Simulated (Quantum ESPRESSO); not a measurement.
YbAl3 under changes of volume

One of the cells (19.767 Å³/atom); the others are scaled copies at fixed shape and fractional positions:

```
Yb Al
1.0
     4.29210    0.00000    0.00000
     0.00000    4.29210    0.00000
     0.00000    0.00000    4.29210
Yb Al
1 3
Direct
  0.00000 0.00000 0.00000
  0.50000 0.00000 0.50000
  0.50000 0.50000 0.00000
  0.00000 0.50000 0.50000
```

The cell comes from a database or a generator and needn't be the stable form of this composition.

```yaml
Program: Quantum ESPRESSO 7.5
Functional: PBEsol
Potentials_or_basis: SSSP 1.3 efficiency PBE
Cutoff: 748 eV
Density_cutoff: 5987 eV
k_mesh: 6 × 6 × 6
Occupations: fermi-dirac, width 0.05 eV
Spin: collinear spin, ferromagnetic start
Starting_moments: "[1.0, 0.0, 0.0, 0.0] μB"
```

| volume (Å³/atom) | energy over the lowest point (meV/atom) | pressure (GPa) |
| --- | --- | --- |
| 18.581 | 0.00 | -1.4 |
| 18.977 | 5.31 | -2.8 |
| 19.372 | 13.95 | -4.1 |
| 19.767 | ? | ? |
| 20.163 | 39.81 | -6.3 |
| 20.558 | 56.40 | -7.2 |
| 20.953 | 75.07 | -8.0 |

What does the run at 19.767 Å³/atom give?

Energy over the lowest point 25.56 meV/atom; pressure -5.3 GPa.

Worked out: A Birch-Murnaghan fit of order 3 (a polynomial in V^(-2/3)) to the other rows has its minimum at 18.23 Å³/atom, just outside them, with B0 = V·E''(V) = 78 GPa and B' = 4.4. It gives 25.54 meV/atom at 19.767 Å³/atom, against the run's 25.56, and -dE/dV = -5.3 GPa, against -5.3.

Energies are extrapolated to zero smearing.

Caveats: the potentials were made for another functional, which shifts forces and pressure; without U or exact exchange the f levels are misplaced, which can close gaps and shift moments and volumes.

Run times: 7 timed runs behind this (PBEsol single point; inputs of 4 atoms) took 1.7 to 2.8 min of wall time each (median 2.2 min), on 2 MPI ranks of Arm Neoverse V2. Launch command: `OMP_NUM_THREADS=1 mpirun -n 2 pw.x -nk 2 -in pw.in > pw.out`. The hosts were shared with other jobs.
